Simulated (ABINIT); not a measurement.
# ZrC (Fm-3m) in ABINIT: further runs

The runs below take ZrC through single point, relaxation of cell and atoms, with PBE, LDA.

Program: ABINIT 10.8.3 (patched build). These are calculated values, not measurements. Logs are shortened: lines on timing, memory, paths and dates and some standing lists are left out, and cuts for length are marked. The log counts tension as positive stress, the text compression.

## Step 1: Starting point

The structure is cubic, space group Fm-3m (No. 225). Conventional cell: a = 4.730 Å, b = 4.730 Å, c = 4.730 Å, α = 90.00°, β = 90.00°, γ = 90.00°. Zr (site symmetry m-3m) is surrounded by 6 C at 2.37 Å. C (site symmetry m-3m) has 6 Zr at 2.37 Å as nearest neighbours.

## Step 2: Single point, PBE

Contents of run.abi:

```
pp_dirpath "./"
pseudos "Zr.upf, C.upf"

acell 3*1.0 Angstrom
rprim
     0.0000000000     2.3650000000     2.3650000000
     2.3650000000     0.0000000000     2.3650000000
     2.3650000000     2.3650000000     0.0000000000
ntypat 2
znucl 40 6
natom 2
typat 1 2
xred
     0.5000000000     0.5000000000     0.5000000000
     0.0000000000     0.0000000000     0.0000000000

ecut 843.552974 eV

kptopt 1
ngkpt 8 8 8
nshiftk 1
shiftk 0.0 0.0 0.0

ixc 11

nband 12
occopt 3
tsmear 0.05 eV

nstep 100
tolvrs 1.0e-10

iomode 3
prtwf 0
prteig 0
prtebands 0
prtden 1
prtvha 1
prtvclmb 1
prtpot 1
prtelf 1
```

Potentials or basis: PseudoDojo NC SR PBE v0.4.1 standard.

Command:

```sh
$ mpirun --bind-to none -np 4 abinit run.abi > log 2>&1
```

run.abo:

```text
.Version 10.8.3 of ABINIT
 Symmetries : space group Fm -3 m (#225); Bravais cF (face-center cubic)
================================================================================
 Values of the parameters that define the memory need of the present run
     intxc =       0    ionmov =       0      iscf =       7    lmnmax =       6
     lnmax =       6     mgfft =      32  mpssoang =       3    mqgrid =    3001
     natom =       2  nloc_mem =       1    nspden =       1   nspinor =       1
    nsppol =       1      nsym =      48    n1xccc =    2501    ntypat =       2
    occopt =       3   xclevel =       2
       mpw =        1480          nfft =       32768          nkpt =          29
================================================================================
================================================================================

--------------------------------------------------------------------------------
------------- Echo of variables that govern the present computation ------------
--------------------------------------------------------------------------------
 -outvars: echo values of preprocessed input variables --------
            acell      1.8897261259E+00  1.8897261259E+00  1.8897261259E+00 Bohr
              amu      9.12240000E+01  1.20110000E+01
             ecut      3.10000000E+01 Hartree
              ixc          11
         kptrlatt        8    0    0      0    8    0      0    0    8
          kptrlen      5.05632519E+01
            natom           2
            nband          12
            ngfft          32      32      32
             nkpt          29
            nstep         100
             nsym          48
           ntypat           2
           occopt           3
        prtebands           0
           prteig           0
           prtelf           1
           prtpot           1
         prtvclmb           1
           prtvha           1
            prtwf           0
            rprim      0.0000000000E+00  2.3650000000E+00  2.3650000000E+00
                       2.3650000000E+00  0.0000000000E+00  2.3650000000E+00
                       2.3650000000E+00  2.3650000000E+00  0.0000000000E+00
          spgroup         225
           tolvrs      1.00000000E-10
           tsmear      1.83746611E-03 Hartree
            typat      1  2
           xangst      2.3650000000E+00  2.3650000000E+00  2.3650000000E+00
                       0.0000000000E+00  0.0000000000E+00  0.0000000000E+00
            xcart      4.4692022878E+00  4.4692022878E+00  4.4692022878E+00
                       0.0000000000E+00  0.0000000000E+00  0.0000000000E+00
             xred      5.0000000000E-01  5.0000000000E-01  5.0000000000E-01
                       0.0000000000E+00  0.0000000000E+00  0.0000000000E+00
            znucl       40.00000    6.00000

================================================================================

 chkinp: Checking input parameters for consistency.

================================================================================
== DATASET  1 ==================================================================

--- !DatasetInfo
iteration_state: {dtset: 1, }
dimensions: {natom: 2, nkpt: 29, mband: 12, nsppol: 1, nspinor: 1, nspden: 1, mpw: 1480, }
cutoff_energies: {ecut:  31.0, pawecutdg:  -1.0, }
electrons: {nelect:   1.60000000E+01, charge:   0.00000000E+00, occopt:   3.00000000E+00, tsmear:   1.83746611E-03, }
meta: {optdriver: 0, ionmov: 0, optcell: 0, iscf: 7, paral_kgb: 0, }
...

 Exchange-correlation functional for the present dataset will be:
  GGA: Perdew-Burke-Ernzerhof functional - ixc=11
  J.P.Perdew, K.Burke, M.Ernzerhof, PRL 77, 3865 (1996)

 Real(R)+Recip(G) space primitive vectors, cartesian coordinates (Bohr,Bohr^-1):
 R(1)=  0.0000000  4.4692023  4.4692023  G(1)= -0.1118768  0.1118768  0.1118768
 R(2)=  4.4692023  0.0000000  4.4692023  G(2)=  0.1118768 -0.1118768  0.1118768
 R(3)=  4.4692023  4.4692023  0.0000000  G(3)=  0.1118768  0.1118768 -0.1118768
 Unit cell volume ucvol=  1.7853363E+02 bohr^3
 Angles (23,13,12)=  6.00000000E+01  6.00000000E+01  6.00000000E+01 degrees

 getcut: wavevector=  0.0000  0.0000  0.0000  ngfft=  32  32  32
         ecut(hartree)=     31.000   => boxcut(ratio)=   2.02004

--- Pseudopotential description ------------------------------------------------
- pspini: atom type   1  psp file is ./Zr.upf
12 -101130 2 -1 1622                          pspcod,pspxc,lmax,lloc,mmax
     nproj     2     2     2

- pspini: atom type   2  psp file is ./C.upf
12 -101130 1 -1 1248                          pspcod,pspxc,lmax,lloc,mmax
     nproj     2     2     0

   3.69795345E+02                                ecore*ucvol(ha*bohr**3)
--------------------------------------------------------------------------------

================================================================================

--- !BeginCycle
iteration_state: {dtset: 1, }
solver: {iscf: 7, nstep: 100, nline: 4, wfoptalg: 0, }
tolerances: {tolvrs: 1.00E-10, }
...

     iter   Etot(hartree)      deltaE(h)  residm     vres2
 ETOT  1  -56.507246834987    -5.651E+01 6.712E-02 6.184E+02
 ETOT  2  -56.403905199505     1.033E-01 4.815E-02 1.063E+03
 ETOT  3  -56.706303480716    -3.024E-01 4.373E-03 7.153E-01
 ETOT  4  -56.706594627903    -2.911E-04 8.434E-02 3.039E-01
 ETOT  5  -56.706613243135    -1.862E-05 1.005E-02 2.422E-01
 ETOT  6  -56.706684937337    -7.169E-05 2.561E-03 2.731E-02
 ETOT  7  -56.706693959605    -9.022E-06 2.789E-04 6.303E-05
 ETOT  8  -56.706693977574    -1.797E-08 3.228E-04 3.261E-06
 ETOT  9  -56.706693978518    -9.442E-10 6.787E-05 4.637E-07
 ETOT 10  -56.706693978674    -1.552E-10 4.558E-05 1.501E-09
 ETOT 11  -56.706693978675    -1.450E-12 7.087E-05 9.893E-11

 At SCF step   11       vres2   =  9.89E-11 < tolvrs=  1.00E-10 =>converged.

 Compute ELF
--------------------------------------------------------------------------------

 Compute kinetic energy density

 Compute gradient of the electron density
 Electron Localization Function (ELF) [min:0;max:1]
)     Maximum=    8.7588E-01  at reduced coord.    0.3750    0.6250    0.6250
)     Minimum=    2.6206E-07  at reduced coord.    0.5000    0.5000    0.5000
   Integrated=    7.0948E+01

--------------------------------------------------------------------------------
 End of ELF section

 Cartesian components of stress tensor (hartree/bohr^3)
  sigma(1 1)=  1.39098354E-04  sigma(3 2)=  0.00000000E+00
  sigma(2 2)=  1.39098354E-04  sigma(3 1)=  0.00000000E+00
  sigma(3 3)=  1.39098354E-04  sigma(2 1)=  0.00000000E+00

--- !ResultsGS
iteration_state: {dtset: 1, }
comment   : Summary of ground state results
lattice_vectors:
- [  0.0000000,   4.4692023,   4.4692023, ]
- [  4.4692023,   0.0000000,   4.4692023, ]
- [  4.4692023,   4.4692023,   0.0000000, ]
lattice_lengths: [   6.32041,    6.32041,    6.32041, ]
lattice_angles: [ 60.000,  60.000,  60.000, ] # degrees, (23, 13, 12)
lattice_volume:   1.7853363E+02
convergence: {deltae: -1.450E-12, res2:  9.893E-11, residm:  7.087E-05, diffor: null, }
etotal    :  -5.67066940E+01
entropy   :   0.00000000E+00
fermie    :   4.07883797E-01
cartesian_stress_tensor: # hartree/bohr^3
- [  1.39098354E-04,   0.00000000E+00,   0.00000000E+00, ]
- [  0.00000000E+00,   1.39098354E-04,   0.00000000E+00, ]
- [  0.00000000E+00,   0.00000000E+00,   1.39098354E-04, ]
pressure_GPa:  -4.0924E+00
xred      :
- [  5.0000E-01,   5.0000E-01,   5.0000E-01, Zr]
- [  0.0000E+00,   0.0000E+00,   0.0000E+00,  C]
cartesian_forces: # hartree/bohr
- [ -0.00000000E+00,  -0.00000000E+00,  -0.00000000E+00, ]
- [ -0.00000000E+00,  -0.00000000E+00,  -0.00000000E+00, ]
force_length_stats: {min:   0.00000000E+00, max:   0.00000000E+00, mean:   0.00000000E+00, }
...

 Integrated electronic density in atomic spheres:
 ------------------------------------------------
 Atom  Sphere_radius  Integrated_density
    1        2.00000          8.35117946
    2        2.00000          3.78169669
================================================================================

 ----iterations are completed or convergence reached----

 Mean square residual over all n,k,spin=   22.364E-08; max=  70.873E-06
 reduced coordinates (array xred) for    2 atoms
       0.500000000000      0.500000000000      0.500000000000
       0.000000000000      0.000000000000      0.000000000000
 rms dE/dt=  0.0000E+00; max dE/dt=  0.0000E+00; dE/dt below (all hartree)
    1       0.000000000000      0.000000000000      0.000000000000
    2       0.000000000000      0.000000000000      0.000000000000

 cartesian coordinates (angstrom) at end:
    1      2.36500000000000     2.36500000000000     2.36500000000000
    2      0.00000000000000     0.00000000000000     0.00000000000000

 cartesian forces (hartree/bohr) at end:
    1     -0.00000000000000    -0.00000000000000    -0.00000000000000
    2     -0.00000000000000    -0.00000000000000    -0.00000000000000
 frms,max,avg= 0.0000000E+00 0.0000000E+00   0.000E+00  0.000E+00  0.000E+00 h/b

 cartesian forces (eV/Angstrom) at end:
    1     -0.00000000000000    -0.00000000000000    -0.00000000000000
    2     -0.00000000000000    -0.00000000000000    -0.00000000000000
 frms,max,avg= 0.0000000E+00 0.0000000E+00   0.000E+00  0.000E+00  0.000E+00 e/A
 length scales=  1.889726125908  1.889726125908  1.889726125908 bohr
              =  1.000000000000  1.000000000000  1.000000000000 angstroms
 Fermi (or HOMO) energy (hartree) =   0.40788   Average Vxc (hartree)=  -0.45156
 Eigenvalues (hartree) for nkpt=  29  k points:
 kpt#   1, nband= 12, wtk=  0.00195, kpt=  0.0000  0.0000  0.0000 (reduced coord)
  -1.36152   -0.54293   -0.54293   -0.54293   -0.00402    0.44407    0.44407    0.44407
   0.44936    0.44936    0.44936    0.51093
      occupation numbers for kpt#   1
   2.00000    2.00000    2.00000    2.00000    2.00000    0.00000    0.00000    0.00000
   0.00000    0.00000    0.00000    0.00000
 prteigrs : prtvol=0 or 1, do not print more k-points.

--- !EnergyTerms
iteration_state     : {dtset: 1, }
comment             : Components of total free energy in Hartree
kinetic             :  1.83274642860347E+01
hartree             :  6.37539044815504E+00
xc                  : -1.21579812877456E+01
Ewald energy        : -4.68871307916027E+01
psp_core            :  2.07129237624954E+00
local_psp           : -2.96052178601588E+01
non_local_psp       :  5.16959491772357E+00
internal            : -5.67065879113442E+01
'-kT*entropy'       : -1.06067330800444E-04
total_energy        : -5.67066939786750E+01
total_energy_eV     : -1.54306775258637E+03
band_energy         : -3.99762790783383E+00
...

 Cartesian components of stress tensor (hartree/bohr^3)
  sigma(1 1)=  1.39098354E-04  sigma(3 2)=  0.00000000E+00
  sigma(2 2)=  1.39098354E-04  sigma(3 1)=  0.00000000E+00
  sigma(3 3)=  1.39098354E-04  sigma(2 1)=  0.00000000E+00

-Cartesian components of stress tensor (GPa)         [Pressure= -4.0924E+00 GPa]
- sigma(1 1)=  4.09241487E+00  sigma(3 2)=  0.00000000E+00
- sigma(2 2)=  4.09241487E+00  sigma(3 1)=  0.00000000E+00
- sigma(3 3)=  4.09241487E+00  sigma(2 1)=  0.00000000E+00

== END DATASET(S) ==============================================================
================================================================================

 -outvars: echo values of variables after computation  --------
            acell      1.8897261259E+00  1.8897261259E+00  1.8897261259E+00 Bohr
           etotal     -5.6706693979E+01
            fcart     -0.0000000000E+00 -0.0000000000E+00 -0.0000000000E+00
                      -0.0000000000E+00 -0.0000000000E+00 -0.0000000000E+00
            rprim      0.0000000000E+00  2.3650000000E+00  2.3650000000E+00
                       2.3650000000E+00  0.0000000000E+00  2.3650000000E+00
                       2.3650000000E+00  2.3650000000E+00  0.0000000000E+00
           strten      1.3909835430E-04  1.3909835430E-04  1.3909835430E-04
                       0.0000000000E+00  0.0000000000E+00  0.0000000000E+00
           xangst      2.3650000000E+00  2.3650000000E+00  2.3650000000E+00
                       0.0000000000E+00  0.0000000000E+00  0.0000000000E+00
             xred      5.0000000000E-01  5.0000000000E-01  5.0000000000E-01
                       0.0000000000E+00  0.0000000000E+00  0.0000000000E+00
 Calculation completed.
```

Run time: 7.5 s. Hardware: 4 MPI ranks of Intel Xeon Platinum 8259CL at 2.50GHz (Skylake/Cascade Lake), shared host; peak memory 0.24 GiB.

Results:

| Property | Result |
| --- | --- |
| Free energy | -1543.0678 eV |
| Band gap on the k mesh | none (metal or under the smearing width) |
| Valence electrons inside the program's atomic spheres | Zr 8.35; C 3.78 |

Levels at points of the mesh, in eV from the Fermi level:
```
           k point  band 5  band 6  band 7  band 8  band 9  band 10  band 11  band 12
(0.00, 0.00, 0.00)  -11.21    0.98    0.98    0.98    1.13     1.13     1.13     2.80
(0.50, 0.00, 0.00)   -8.23   -5.19   -2.83   -2.83    4.44     4.44     5.25     6.52
(0.50, 0.50, 0.00)  -10.03   -2.05   -1.66    0.09    0.09     4.40     5.56     5.56
```

Caveat: the cutoff is too short for stress, so the log's stress isn't used.

## Step 3: Single point, PBE

Changes to run.abi since step 2:

```diff
@@ -1 +1,2 @@
+# Pseudopotentials
 pp_dirpath "./"
@@ -3,2 +4,3 @@
 
+# Structure
 acell 3*1.0 Angstrom
@@ -16,4 +18,6 @@
 
-ecut 843.552974 eV
+# Plane-wave basis
+ecut 31.0
 
+# k points
 kptopt 1
@@ -23,8 +27,11 @@
 
+# Exchange and correlation
 ixc 11
 
+# Bands and occupations
 nband 12
 occopt 3
-tsmear 0.05 eV
+tsmear 0.00183747
 
+# SCF cycle
 nstep 100
@@ -32,10 +39,8 @@
 
+# Output
 iomode 3
 prtwf 0
+prtden 0
 prteig 0
 prtebands 0
-prtden 1
-prtvha 1
-prtvclmb 1
-prtpot 1
-prtelf 1
+enunit 2
```

Potentials or basis: PseudoDojo NC SR PBE v0.4.1 standard.

Command:

```sh
$ abinit run.abi > log 2>&1
```

It took 20 s on 1 thread of Intel Xeon Platinum 8259CL at 2.50GHz (Skylake/Cascade Lake), shared host; peak memory 0.07 GiB.

The run converged. Its results:

- Free energy: -1543.0678 eV
- Band gap on the k mesh: none (metal or under the smearing width)
- Valence electrons inside the program's atomic spheres: Zr 8.35; C 3.78

Levels at points of the mesh, in eV from the Fermi level:
| k point | band 6 | band 7 | band 8 | band 9 | band 10 | band 11 |
| --- | --- | --- | --- | --- | --- | --- |
| (0.00, 0.00, 0.00) | 0.98 | 0.98 | 0.98 | 1.13 | 1.13 | 1.13 |
| (0.50, 0.00, 0.00) | -5.19 | -2.83 | -2.83 | 4.44 | 4.44 | 5.25 |
| (0.50, 0.50, 0.00) | -2.05 | -1.66 | 0.09 | 0.09 | 4.40 | 5.56 |

Caveat: the cutoff is too short for stress, so the log's stress isn't used.

## Step 4: Relaxation of cell and atoms, LDA

Contents of run.abi:

```
pp_dirpath "./"
pseudos "Zr.upf, C.upf"

acell 3*1.0 Angstrom
rprim
     0.0000000000     2.3650000000     2.3650000000
     2.3650000000     0.0000000000     2.3650000000
     2.3650000000     2.3650000000     0.0000000000
ntypat 2
znucl 40 6
natom 2
typat 1 2
chkprim 0
chksymtnons 0
tolsym 1.0e-6
xred
            1/2            1/2            1/2
            0.0            0.0            0.0

ecut 1115.666836 eV
ecutsm 0.5

kptopt 1
ngkpt 8 8 8
nshiftk 1
shiftk 0.0 0.0 0.0

ixc 7

nband 12
occopt 3
tsmear 0.00183747

nstep 80
tolvrs 1.0e-12

iomode 3
prteig 0
prtebands 0
prtwf 0
prtden 0

ionmov 2
optcell 2
ntime 50
tolmxf 2.0e-5
dilatmx 1.08
```

Potentials or basis: PseudoDojo NC SR LDA v0.4.1 standard.

Command:

```sh
$ mpirun --bind-to none -np 4 abinit run.abi > log 2>&1
```

It took 34 s on 4 MPI ranks of Arm Neoverse V2, shared host; peak memory 0.28 GiB.

The run converged. Its results:

* Free energy: -1545.2151 eV
* Relaxed volume: 12.52 Å³/atom
* Relaxed cell: a = 3.283 Å, b = 3.283 Å, c = 3.283 Å, α = 60.00°, β = 60.00°, γ = 60.00°
* Space group after relaxing (to 0.05 Å): Fm-3m (No. 225)
* Energy gained by relaxing: 28.5 meV/atom
* Ionic steps: 5
* Pressure after relaxing: 0.0 GPa
* Band gap on the k mesh: none (metal or under the smearing width)

The path:
| step | energy change (eV) | largest force (eV/Å) | pressure (GPa) | volume (Å³) |
| --- | --- | --- | --- | --- |
| 1 | 0.0000 | 0.0000 | -12.21 | 26.46 |
| 2 | -0.0509 | 0.0000 | -4.23 | 25.48 |
| 3 | -0.0569 | 0.0000 | 0.30 | 25.00 |
| 4 | -0.0569 | 0.0000 | -0.01 | 25.03 |
| 5 | -0.0569 | 0.0000 | 0.00 | 25.03 |

Final structure:
```xyz
2
Lattice="0.0000 2.3217 2.3217 2.3217 0.0000 2.3217 2.3217 2.3217 0.0000" Properties=species:S:1:pos:R:3 pbc="T T T"
Zr    2.3217    2.3217    2.3217
C     0.0000    0.0000    0.0000
```

[end of part 1 of 2]
